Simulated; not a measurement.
A surface is cut from this relaxed crystal of CoPdO2:

Space group R-3m:H (No. 166). a = 2.815 Å, b = 2.815 Å, c = 17.622 Å, α = 90.00°, β = 90.00°, γ = 120.00°
```csv
atom,site,symmetry,x,y,z
Co,3b,-3m,0.6667,0.3333,0.8333
Pd,3a,-3m,0.0000,0.0000,0.0000
O,6c,3m,0.3333,0.6667,0.7792
```

Miller indices refer to the conventional cell of R-3m (No. 166), a = 2.815 Å, b = 2.815 Å, c = 17.622 Å, α = 90.00°, β = 90.00°, γ = 120.00°.

These are results of an electronic-structure code, DFT PBEsol, scalar-relativistic, plane waves, PAW, not measurements. Cutoff 420 eV, Gaussian smearing of 0.10 eV, no spin polarisation. A dipole correction acts along the normal.

A relaxed slab with low-index faces, about a nanometre thick, has these properties:

- Surface energy (mean of both faces): 1.85 J/m²
- Work function: 4.73 eV (top), 7.29 eV (bottom)
- Dipole of the slab along +c, per cell: 0.10 e·Å

**Question.** Which low-index plane was cut, and which atoms end it?

**Answer.** The (001) plane, with Pd in the top plane and O in the bottom one as cut, before relaxation. The planes from bottom to top: O, Co, O, Pd, O, Co, O, Pd.

Spin polarisation was left out, and a magnetic state may lie lower.

Wall-clock times, where recorded: PBEsol single point (2 runs, 4 to 8 atoms), 4.4 to 30 s each; PBEsol relaxation (8 atoms), 99 s. They ran on one thread of AMD EPYC 9R45 (Zen 5) or Intel Xeon at 2.7 GHz. Each time covers all that its run computed. The hosts were shared, and the program was a development build.
